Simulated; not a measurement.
# Cu₂WS₄: a line through a two-coordinate scan

One line of a two-coordinate grid on Cu₂WS₄ (P-42m, No. 111; 7 atoms in the cell): volume per atom at fixed shape is varied, at shift of S4 along [-1 1 0] = 0.067 Å.

Program: an electronic-structure code. Level of theory: DFT PBE+D3(BJ), scalar-relativistic, plane waves, PAW. These are calculated values, not measurements.

40 further runs of the same task are left out: 1 that didn't finish, 39 set aside as unsound or not needed.

## 1. The structure to begin with

The structure is tetragonal, space group P-42m (No. 111). Conventional cell: a = 5.379 Å, b = 5.379 Å, c = 5.066 Å, α = 90.00°, β = 90.00°, γ = 90.00°. Cu (site symmetry 222) is surrounded by 4 S at 2.30 Å. W (site symmetry -42m) is surrounded by 4 S at 2.24 Å. S (site symmetry m) is surrounded by 1 W at 2.24 Å and 2 Cu at 2.30 Å.

As a file:

```xyz
7
Lattice="5.3792 0.0000 0.0000 0.0000 5.3792 0.0000 0.0000 0.0000 5.0661" Properties=species:S:1:pos:R:3 pbc="T T T"
Cu    0.0000    2.6896    0.0000
Cu    2.6896    0.0000    0.0000
W     0.0000    0.0000    0.0000
S     1.2933    4.0859    1.2993
S     4.0859    4.0859    3.7669
S     1.2933    1.2933    3.7669
S     4.0859    1.2933    1.2993
```

It goes back to an entry of the Materials Project, which need not be the stable form.

This cell was relaxed beforehand with the same method: volume 20.94 Å³/atom, gap on the mesh 1.24 eV.

## 2. The scan

Atoms count from 1 in the order of the input.

The energy is mapped over a free internal coordinate and the cell.

First coordinate, shift of S4 along [-1 1 0], its symmetry partners moved as symmetry demands (measured in the relaxed cell): 9 values from −0.269 Å. Second coordinate, volume per atom at fixed shape: 9 values from 19.27 to 22.62 Å³.

Nothing else is relaxed (all other coordinates fixed). Energies count from the relaxed crystal. Points are written as (first, second).

## 3. The run at (0.067 Å, 19.27 Å³)

The input, input.yaml:

```yaml
crystal:
  lattice:
    - [5.2317019369, 0.0, 0.0]
    - [0.0, 5.2317019369, 0.0]
    - [0.0, 0.0, 4.9272387842]
  atoms:
    - { symbol: Cu, position: [0.0, 0.5, 0.0] }
    - { symbol: Cu, position: [0.5, 0.0, 0.0] }
    - { symbol: W, position: [0.0, 0.0, 0.0] }
    - { symbol: S, position: [0.231574089, 0.768425911, 0.2564612487] }
    - { symbol: S, position: [0.768425911, 0.768425911, 0.7435387513] }
    - { symbol: S, position: [0.231574089, 0.231574089, 0.7435387513] }
    - { symbol: S, position: [0.768425911, 0.231574089, 0.2564612487] }
basis:
  ecutwfc: 520.0
kpoints:
  mp_grid: { grid: [6, 6, 6] }
hamiltonian:
  xc: pbe
  dispersion: d3bj
scf:
  occupations: { method: gaussian, width: 0.05 }
output:
  forces: true
  stress: true
  eigenvalues: true
```

Started as:

```
$ dft run input.yaml --threads 4 --pin off --max-ram 8192MiB --backend cpu --events-out ev --progress --plain --runs-dir out
```

Standard output, cut to the lines that bear on the results:

```text
Warning: RAYON_NUM_THREADS=4 ignored (pool sized by the plan → 4); use --threads N
[...]
Pseudopotentials: kind: paw
Pseudopotential: Cu, paw, valence charge 19, recommended cutoff 420 eV (normal), Cu.paw
Pseudopotential: W, paw, valence charge 14, recommended cutoff 420 eV (normal), W.paw
Pseudopotential: S, paw, valence charge 6, recommended cutoff 420 eV (normal), S.paw
Functional definition: PBE
[...]
Crystal: 7 atoms, lattice volume = 134.862 Å³
Basis set: ecut = 520 eV, 3647 PW (Γ), exchange–correlation on 80×80×80 points (8 copies of the dense FFT grid, shifted against one another)
Bands: 46, of which v1, the nominal top of the filled ones, is band 38 counted from 1 (37 counted from 0)
Symmetry: 8 space group operations
Space group: P-42m (ITA 111), of the structure as read, at distance tolerance 5.1e-5 Å
k-points: 40 of 216 (time reversal used)
[...]
SCF iter   1: F=—  HF=-27247.991238 eV  |F-HF|=—  |Δ(HF+E_count)|=         —  Δρ=2.57e-3  dr2=1.21e-2  ethr=1.77e-3  ⟨swp⟩=7.8  Hψ=7805  notcnv=0
[...]
SCF iter   9: F=-27247.984144 eV  HF=-27247.984144 eV  |F-HF|=3.50e-9  |Δ(HF+E_count)|=   1.30e-8  Δρ=4.35e-6  dr2=2.09e-8  ethr=1.32e-10  ⟨swp⟩=7.2  Hψ=7593  notcnv=0
[...]
SCF converged after 9 iterations
Free energy (F): -27247.984144 eV
[...]
E sigma→0 (E₀):  -27247.984144 eV
Fermi energy:    9.008770 eV
[...]
--- Forces (eV/Å), atoms counted from 1 ---
  atom   1  Cu     0.00000000     0.00000000     0.00000000
  atom   2  Cu    -0.00000000     0.00000000     0.00000000
  atom   3  W      0.00000000     0.00000000     0.00000000
  atom   4  S      1.80003652    -1.80003652     2.11698149
  atom   5  S     -1.80003652    -1.80003652    -2.11698149
  atom   6  S      1.80003652     1.80003652    -2.11698149
  atom   7  S     -1.80003652     1.80003652     2.11698149
[...]
--- Stress (GPa, compression-positive) ---
       15.364866       0.000000       0.000000
        0.000000      15.364866      -0.000000
        0.000000      -0.000000      13.810290
  P = ⅓ Tr σ = 14.8467 GPa (148.467 kbar)
--- Band table (eV; the first three rows and the last of 40) ---
[...]
```

It took 7.1 s on 4 threads of Arm Neoverse V2, shared host; peak memory 0.61 GiB.

On the map this point reads 116 meV/atom.

## 4. The run at (0.067 Å, 19.68 Å³)

Edit input.yaml of step 3 so:

```diff
@@ -2,5 +2,5 @@
   lattice:
-    - [5.2317019369, 0.0, 0.0]
-    - [0.0, 5.2317019369, 0.0]
-    - [0.0, 0.0, 4.9272387842]
+    - [5.2693568924, 0.0, 0.0]
+    - [0.0, 5.2693568924, 0.0]
+    - [0.0, 0.0, 4.9627023789]
   atoms:
```

Started as:

```
$ dft run input.yaml --threads 4 --pin off --max-ram 8192MiB --backend cpu --events-out ev --progress --plain --runs-dir out
```

Standard output, cut to the lines that bear on the results:

```text
[...]
SCF converged after 9 iterations
Free energy (F): -27248.226330 eV
[...]
E sigma→0 (E₀):  -27248.226330 eV
Fermi energy:    8.697995 eV
[...]
--- Forces (eV/Å), atoms counted from 1 ---
  atom   1  Cu     0.00000000     0.00000000     0.00000000
  atom   2  Cu    -0.00000000     0.00000000     0.00000000
  atom   3  W      0.00000000     0.00000000     0.00000000
  atom   4  S      1.52969297    -1.52969297     1.71468406
  atom   5  S     -1.52969297    -1.52969297    -1.71468406
  atom   6  S      1.52969297     1.52969297    -1.71468406
  atom   7  S     -1.52969297     1.52969297     1.71468406
[...]
--- Stress (GPa, compression-positive) ---
       12.025228       0.000000       0.000000
        0.000000      12.025228      -0.000000
        0.000000      -0.000000      10.954215
  P = ⅓ Tr σ = 11.6682 GPa (116.682 kbar)
--- Band table (eV; the first three rows and the last of 40) ---
[...]
```

Run time: 7.1 s. Hardware: 4 threads of Arm Neoverse V2, shared host; peak memory 0.62 GiB.

On the map this point reads 81 meV/atom.

## 5. Grid point (0.067 Å, 20.10 Å³)

Edit input.yaml of step 4 so:

```diff
@@ -2,5 +2,5 @@
   lattice:
-    - [5.2693568924, 0.0, 0.0]
-    - [0.0, 5.2693568924, 0.0]
-    - [0.0, 0.0, 4.9627023789]
+    - [5.3064812382, 0.0, 0.0]
+    - [0.0, 5.3064812382, 0.0]
+    - [0.0, 0.0, 4.9976662432]
   atoms:
```

Started as:

```
$ dft run input.yaml --threads 4 --pin off --max-ram 8192MiB --backend cpu --events-out ev --progress --plain --runs-dir out
```

Standard output, cut to the lines that bear on the results:

```text
[...]
SCF converged after 9 iterations
Free energy (F): -27248.413297 eV
[...]
E sigma→0 (E₀):  -27248.413297 eV
Fermi energy:    8.399404 eV
[...]
--- Forces (eV/Å), atoms counted from 1 ---
  atom   1  Cu    -0.00000000     0.00000000     0.00000000
  atom   2  Cu    -0.00000000     0.00000000     0.00000000
  atom   3  W      0.00000000    -0.00000000    -0.00000000
  atom   4  S      1.27758339    -1.27758339     1.34174499
  atom   5  S     -1.27758339    -1.27758339    -1.34174499
  atom   6  S      1.27758339     1.27758339    -1.34174499
  atom   7  S     -1.27758339     1.27758339     1.34174499
[...]
--- Stress (GPa, compression-positive) ---
        9.022666       0.000000      -0.000000
        0.000000       9.022666      -0.000000
       -0.000000       0.000000       8.378248
  P = ⅓ Tr σ = 8.8079 GPa (88.079 kbar)
--- Band table (eV; the first three rows and the last of 40) ---
[...]
```

It took 7.2 s on 4 threads of Arm Neoverse V2, shared host; peak memory 0.62 GiB.

On the map this point reads 54 meV/atom.

## 6. The run at (0.067 Å, 20.52 Å³)

Edit input.yaml of step 5 so:

```diff
@@ -2,5 +2,5 @@
   lattice:
-    - [5.3064812382, 0.0, 0.0]
-    - [0.0, 5.3064812382, 0.0]
-    - [0.0, 0.0, 4.9976662432]
+    - [5.3430932808, 0.0, 0.0]
+    - [0.0, 5.3430932808, 0.0]
+    - [0.0, 0.0, 5.0321476181]
   atoms:
@@ -26 +26,5 @@
   eigenvalues: true
+  write_density: true
+  write_potential: true
+  elf: true
+  volumetric_format: npy
```

Started as:

```
$ dft run input.yaml --threads 4 --pin off --max-ram 8192MiB --backend cpu --events-out ev --progress --plain --runs-dir out
```

Standard output:

```text
Warning: RAYON_NUM_THREADS=4 ignored (pool sized by the plan → 4); use --threads N
Engine: dft, aarch64-unknown-linux-gnu
[... 5 set-up lines as earlier in the session ...]
  parameter kappa = 0.804
  parameter beta = 0.06672455060314922
  exchange = pbe_x(kappa = kappa, mu = beta*pi^2/3)
  correlation = pbe_c(beta = beta)
Crystal: 7 atoms, lattice volume = 143.661 Å³
Basis set: ecut = 520 eV, 3851 PW (Γ), exchange–correlation on 80×80×80 points (8 copies of the dense FFT grid, shifted against one another)
Bands: 46, of which v1, the nominal top of the filled ones, is band 38 counted from 1 (37 counted from 0)
[... 1 set-up line as earlier in the session ...]
Space group: P-42m (ITA 111), of the structure as read, at distance tolerance 5.2e-5 Å
k-points: 40 of 216 (time reversal used)
Non-local potential: Cu, projectors of the file, l = 0: 3, l = 1: 2, l = 2: 3, l = 3: 1
Non-local potential: W, projectors of the file, l = 0: 3, l = 1: 2, l = 2: 2, l = 3: 1
Non-local potential: S, projectors of the file, l = 0: 2, l = 1: 2, l = 2: 2
PAW form: soft (Blöchl's): semilocal exchange-correlation on the pseudo side does not see the compensation charge
PAW one-centre angular grid: Cu, 590 points (default); XC on 64 Gauss nodes
PAW one-centre angular grid: W, 590 points (default); XC on 64 Gauss nodes
PAW one-centre angular grid: S, 110 points (default); XC on 64 Gauss nodes
Initial density: superposition of atomic densities (neutral atoms: chi_scale 0, normalization atom), corrected by the library's trained network
Initial wavefunctions: pseudopotential atomic-orbital guess
Functional: x = pbe(κ = 0.804, μ = 0.2195149727645171), c = pbe(β = 0.06672455060314922)
SCF iter   1: F=—  HF=-27248.554821 eV  |F-HF|=—  |Δ(HF+E_count)|=         —  Δρ=2.24e-3  dr2=1.04e-2  ethr=1.77e-3  ⟨swp⟩=7.8  Hψ=7731  notcnv=0
preconditioner: auto → Resta (q_TF=auto, 2.454 Å⁻¹)  ε∞=8.3  [insulator: Δε(μ)=1.330 eV  Ē_g=8.252 eV  σ=0.050 eV  W_gap=1.00  n_scr=30 (ndim 8)  ℏωp=22.3 eV  f_vac=0.096  D(μ)=0.00/eV (n_scr^D=0)  ε∞_Penn≈8.3]
SCF iter   2: F=—  HF=-27248.549656 eV  |F-HF|=—  |Δ(HF+E_count)|=   5.16e-3  Δρ=9.94e-4  dr2=1.01e-3  ethr=1.37e-5  ⟨swp⟩=2.0  Hψ=3359  notcnv=0  defer=3
SCF iter   3: F=—  HF=-27248.550367 eV  |F-HF|=—  |Δ(HF+E_count)|=   7.11e-4  Δρ=3.74e-4  dr2=1.59e-4  ethr=1.34e-6  ⟨swp⟩=2.1  Hψ=2616  notcnv=0  defer=3
SCF iter   4: F=—  HF=-27248.550553 eV  |F-HF|=—  |Δ(HF+E_count)|=   1.85e-4  Δρ=1.75e-4  dr2=4.28e-5  ethr=2.09e-7  ⟨swp⟩=2.0  Hψ=2632  notcnv=0  defer=3
SCF iter   5: F=—  HF=-27248.550562 eV  |F-HF|=—  |Δ(HF+E_count)|=   9.03e-6  Δρ=3.12e-4  dr2=1.00e-4  ethr=5.63e-8  ⟨swp⟩=2.0  Hψ=3246  notcnv=0  defer=3
SCF iter   6: F=—  HF=-27248.550553 eV  |F-HF|=—  |Δ(HF+E_count)|=   8.90e-6  Δρ=2.66e-5  dr2=1.59e-6  ethr=5.63e-8  ⟨swp⟩=2.0  Hψ=2604  notcnv=0  defer=3
SCF iter   7: F=—  HF=-27248.550554 eV  |F-HF|=—  |Δ(HF+E_count)|=   1.37e-6  Δρ=2.69e-5  dr2=9.16e-7  ethr=2.09e-9  ⟨swp⟩=2.0  Hψ=2591  notcnv=0  defer=3
SCF iter   8: F=—  HF=-27248.550555 eV  |F-HF|=—  |Δ(HF+E_count)|=   2.67e-7  Δρ=8.16e-6  dr2=1.35e-7  ethr=1.21e-9  ⟨swp⟩=2.0  Hψ=2580  notcnv=0  defer=3
SCF iter   9: F=-27248.550555 eV  HF=-27248.550555 eV  |F-HF|=9.64e-10  |Δ(HF+E_count)|=   4.72e-9  Δρ=3.41e-6  dr2=1.18e-8  ethr=1.32e-10  ⟨swp⟩=14.0  Hψ=12607  notcnv=0
SCF 1 converged in 9 iterations: F = -27248.550555 eV  dr2 = 1.18e-8
SCF converged after 9 iterations
Free energy (F): -27248.550555 eV
Harris-Foulkes:  -27248.550555 eV  (|F-HF|=9.64e-10)
Internal energy: -27248.550555 eV  (E = F + TS)
E sigma→0 (E₀):  -27248.550555 eV
Fermi energy:    8.112078 eV
--- Per-component energies (eV) ---
  E_band       = -1338.940867
  E_kinetic    = 1483.288652
  E_local      = -15177.765647  (includes V_loc(G=0)·N_el)
  E_nonlocal   = 901.807073
  E_hartree    = 6664.989662
  E_xc         = -835.086447
  E_vxc        = -820.221504  (∫ρ·V_xc dr)
  E_paw        = -14293.999897  (= ΣΔE_a)
  E_vpaw       = -1056.040564  (= ΣTr[D̂ρ^β])
  E_aug_tail   = 0.000201  (compensation charges beyond the density's cutoff)
  E_ewald      = -5989.471741
  E_disp       = -2.312412  (pairwise vdW)
  E_smearing   = -0.000000  (= −TS)
  E_closure    = 0.000000  (closes the sum)
  Σ components = -27248.550555   (vs F -27248.550555, Δ=0.00e0)
--- Forces (eV/Å), atoms counted from 1 ---
  atom   1  Cu    -0.00000000     0.00000000     0.00000000
  atom   2  Cu    -0.00000000     0.00000000     0.00000000
  atom   3  W      0.00000000     0.00000000     0.00000000
  atom   4  S      1.04236206    -1.04236206     0.99580144
  atom   5  S     -1.04236206    -1.04236206    -0.99580144
  atom   6  S      1.04236206     1.04236206    -0.99580144
  atom   7  S     -1.04236206     1.04236206     0.99580144
  max |Σ_I F_I| component: 2.22e-16 eV/Å
--- Stress (GPa, compression-positive) ---
        6.321782       0.000000       0.000000
        0.000000       6.321782      -0.000000
        0.000000      -0.000000       6.053749
  P = ⅓ Tr σ = 6.2324 GPa (62.324 kbar)
--- Band table (eV; the first three rows and the last of 40) ---
  k-point 0: bands = ["-104.9056", "-104.9056", "-66.7746", "-62.3858", "-62.3858", "-62.2630", "-62.2630", "-62.2137", "-62.2137", "-31.2392", "-31.2392", "-31.1235", "-6.5621", "-5.0877", "-5.0877", "-5.0186", "0.8375", "1.6768", "2.3933", "2.8894", "2.8894", "3.1338", "3.7754", "4.2337", "4.2795", "4.2795", "4.6987", "4.6987", "5.0145", "5.0465", "5.2239", "5.5612", "5.5764", "5.5764", "5.9951", "6.4071", "6.4071", "7.0557", "9.1207", "9.1231", "9.2194", "10.2081", "10.2081", "10.7014", "13.5045", "13.6768"]
  k-point 1: bands = ["-104.9056", "-104.9056", "-66.7746", "-62.3858", "-62.3858", "-62.2630", "-62.2630", "-62.2137", "-62.2137", "-31.2392", "-31.2392", "-31.1236", "-6.4889", "-5.1118", "-5.0895", "-5.0895", "0.8961", "1.7381", "2.4882", "2.8819", "2.8819", "3.0260", "3.6480", "4.2977", "4.3045", "4.3045", "4.7204", "4.7204", "4.8386", "5.1344", "5.2241", "5.4598", "5.4598", "5.6059", "5.8371", "6.4910", "6.4910", "6.8046", "9.0918", "9.2982", "9.3427", "10.1786", "10.1786", "11.1403", "13.6236", "13.7559"]
  k-point 2: bands = ["-104.9056", "-104.9056", "-66.7746", "-62.3858", "-62.3858", "-62.2630", "-62.2630", "-62.2137", "-62.2137", "-31.2391", "-31.2391", "-31.1239", "-6.3031", "-5.3376", "-5.0931", "-5.0931", "1.0272", "1.9069", "2.5974", "2.8703", "2.8703", "2.9135", "3.4090", "4.3533", "4.3533", "4.3929", "4.5353", "4.7708", "4.7708", "5.1868", "5.2244", "5.2504", "5.2504", "5.5726", "5.6650", "6.4124", "6.6331", "6.6331", "9.0768", "9.5916", "9.6262", "10.1060", "10.1060", "11.9281", "13.3865", "14.4554"]
  k-point 39: bands = ["-104.9056", "-104.9056", "-66.7749", "-62.3856", "-62.3855", "-62.2630", "-62.2630", "-62.2138", "-62.2135", "-31.2418", "-31.2418", "-31.1242", "-5.6394", "-5.3852", "-5.3852", "-5.3193", "1.8295", "1.8295", "2.2403", "2.7501", "2.7548", "3.3604", "3.6381", "3.6381", "3.9657", "3.9836", "3.9836", "4.1744", "4.9351", "4.9853", "4.9853", "5.0937", "5.0937", "5.1283", "5.4903", "7.4184", "7.4184", "7.4185", "9.7247", "9.8754", "10.6310", "10.6310", "10.7749", "12.1228", "12.1228", "13.4237"]
```

Run time: 10 s. Hardware: 4 threads of Arm Neoverse V2, shared host; peak memory 0.65 GiB.

Density in a lattice plane of the grid's cell (edges 5.34 and 5.34 Å, at 0.000 of the third edge), which holds Cu and W.

Ten even steps from ' ' (0.01 e/Å³) to '@' (63.59 e/Å³):
```
                    ..--++--..                  
                        ..                      
                                                
                                                
                                                
                                                
                                                
..                                              
++--..                                      ..--
@@**..                                      ..**
++--..                                      ..--
..                                              
                                                
                                                
                                                
                                                
                                                
                        ..                      
                    ..--++--..                  
                    ::**@@**::                  
```
Columns run along the first of these edges and rows up along the second, over one cell in 24 and 20 even steps from the bottom left corner. Atoms in the plane (fractional): Cu at (0.00, 0.50), Cu at (0.50, 0.00), W at (0.00, 0.00).

ELF in the same plane.

Ten even steps from '0' (0.00) to '9' (0.92):
```
357632321236763212323675
776422331123332113322467
543224442111211124442234
222345553211111235554322
233455554221112245555433
222344544211111244544322
111123332210001223332111
332112221100000112221123
863211110000000001111236
984211110000000001111248
863211110000000001111236
332112221100000112221123
111123332210001223332111
222344544211111244544322
233455554221112245555433
222345553211111235554322
543224442111211124442234
776422331123332113322467
357632321236763212323675
016632221248984212223661
```
Columns run along the first of these edges and rows up along the second, over one cell in 24 and 20 even steps from the bottom left corner. Atoms in the plane (fractional): Cu at (0.00, 0.50), Cu at (0.50, 0.00), W at (0.00, 0.00).

Both are smooth fields of the valence electrons: close to the nuclei they are not physical.

The highest ELF values outside the cores: 0.93 beside S, off the lines to its neighbours, 0.9 Å from S.

On the map this point reads 35 meV/atom.

## 7. The run at (0.067 Å, 20.94 Å³)

Edit input.yaml of step 6 so:

```diff
@@ -2,5 +2,5 @@
   lattice:
-    - [5.3430932808, 0.0, 0.0]
-    - [0.0, 5.3430932808, 0.0]
-    - [0.0, 0.0, 5.0321476181]
+    - [5.3791717117, 0.0, 0.0]
+    - [0.0, 5.3791717117, 0.0]
+    - [0.0, 0.0, 5.0661264354]
   atoms:
@@ -26,5 +26 @@
   eigenvalues: true
-  write_density: true
-  write_potential: true
-  elf: true
-  volumetric_format: npy
```

Started as:

```
$ dft run input.yaml --threads 4 --pin off --max-ram 8192MiB --backend cpu --events-out ev --progress --plain --runs-dir out
```

Standard output, cut to the lines that bear on the results:

```text
Warning: RAYON_NUM_THREADS=4 ignored (pool sized by the plan → 4); use --threads N
[...]
[... 5 set-up lines as earlier in the session ...]
[...]
Crystal: 7 atoms, lattice volume = 146.591 Å³
Basis set: ecut = 520 eV, 3903 PW (Γ), exchange–correlation on 90×90×80 points (8 copies of the dense FFT grid, shifted against one another)
Bands: 46, of which v1, the nominal top of the filled ones, is band 38 counted from 1 (37 counted from 0)
[... 1 set-up line as earlier in the session ...]
Space group: P-42m (ITA 111), of the structure as read, at distance tolerance 5.3e-5 Å
k-points: 40 of 216 (time reversal used)
[...]
SCF iter   9: F=-27248.642970 eV  HF=-27248.642970 eV  |F-HF|=3.32e-9  |Δ(HF+E_count)|=   2.75e-9  Δρ=1.83e-6  dr2=5.17e-9  ethr=1.32e-10  ⟨swp⟩=8.5  Hψ=6909  notcnv=0
[...]
SCF converged after 9 iterations
Free energy (F): -27248.642970 eV
[...]
E sigma→0 (E₀):  -27248.642970 eV
Fermi energy:    7.835637 eV
[...]
--- Forces (eV/Å), atoms counted from 1 ---
  atom   1  Cu    -0.00000000     0.00000000     0.00000000
  atom   2  Cu    -0.00000000     0.00000000     0.00000000
  atom   3  W      0.00000000     0.00000000     0.00000000
  atom   4  S      0.82306401    -0.82306401     0.67509081
  atom   5  S     -0.82306401    -0.82306401    -0.67509081
  atom   6  S      0.82306401     0.82306401    -0.67509081
  atom   7  S     -0.82306401     0.82306401     0.67509081
[...]
--- Stress (GPa, compression-positive) ---
        3.894331       0.000000       0.000000
        0.000000       3.894331      -0.000000
        0.000000      -0.000000       3.957708
  P = ⅓ Tr σ = 3.9155 GPa (39.155 kbar)
--- Band table (eV; the first three rows and the last of 40) ---
[...]
```

It took 7.1 s on 4 threads of Arm Neoverse V2, shared host; peak memory 0.66 GiB.

Energy on the map's scale: 22 meV/atom.

(Continued in part 2 of 2.)
